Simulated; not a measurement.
The system is GeSe.

```xyz
2
Lattice="0.0000 2.8085 2.8085 2.8085 0.0000 2.8085 2.8085 2.8085 0.0000" Properties=species:S:1:pos:R:3 pbc="T T T"
Se    2.8085    2.8085    2.8085
Ge    0.0000    0.0000    0.0000
```

Measurements of this composition are mostly on another form, of space group No. 62.

Base run:

* Program: an electronic-structure code
* Functional: PBE0
* Potentials or basis: all-electron PAW datasets made for the crystal
* Cutoff: 290 eV (chosen from the basis error)
* k mesh: 6 × 6 × 6
* Occupations: fermi-dirac, width 0.05 eV
* Spin: no spin polarisation

Its results: band gap on the k mesh 0.68 eV, direct; pressure 0.4 GPa.

Task: The run is repeated on the same cell with these changes: functional from PBE0 to HSE06. What comes out?

Result: Band gap on the k mesh 0.14 eV, direct; pressure 0.1 GPa.

Caveats: the program warned that the printed levels may be off, so bands, gaps and densities of states are rough (some runs).

A k mesh can miss the band edges.

Wall times with 2 atoms in the input: HSE06 single point, 2.5 min; PBE0 single point, 2.7 min. They ran on one thread of AMD EPYC 7R43 (Zen 3). This isn't a like-for-like benchmark. The hosts were shared with other jobs. The program was a development build.
